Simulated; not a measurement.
Crystal: SrCd.

```
Cd Sr
1.0
     4.00300    0.00000    0.00000
     0.00000    4.00300    0.00000
     0.00000    0.00000    4.00300
Cd Sr
1 1
Direct
  0.00000 0.00000 0.00000
  0.50000 0.50000 0.50000
```

- Program: an electronic-structure code
- Task: relaxation of cell and atoms
- Functional: PBE
- Potentials or basis: all-electron LAPW, scalar-relativistic
- Basis error allowed: 0.001 eV/atom
- k mesh: 5 × 5 × 5
- Occupations: fermi-dirac, width 0.05 eV
- Spin: no spin polarisation

At the start: volume 32.07 Å³/atom.

Task: How do energy, volume and symmetry change on relaxing?

Result: Over 4 steps the energy falls by 4.0 meV/atom and the volume is 33.30 Å³/atom (+3.8 %); space group Pm-3m (No. 221, to 0.05 Å).

The path:
```tsv
step	energy change (eV)	largest force (eV/Å)	volume (Å³)
1	0.0000	0.0000	64.14
2	-0.0072	0.0000	65.84
3	-0.0080	0.0000	66.60
4	-0.0080	0.0000	66.60
```

Final structure:
```
CELL_PARAMETERS angstrom
4.05354 0.00000 0.00000
0.00000 4.05354 0.00000
0.00000 0.00000 4.05354
ATOMIC_POSITIONS crystal
Cd 0.00000 0.00000 0.00000
Sr 0.50000 0.50000 0.50000
```

Caveat: the k mesh is thin for a metal, which can move the energy by tens of meV per atom.

The PBE cell relaxation behind this (2 atoms in its input) took 9.3 s (wall time) on one thread of Arm Neoverse V1, with a peak memory of 0.25 GiB. Command: `dft run input.yaml --threads 1 --pin off --max-ram 3072MiB --backend cpu --events-out ev --progress --plain --runs-dir out`. The host was shared, so the time is rough. The program was a development build.
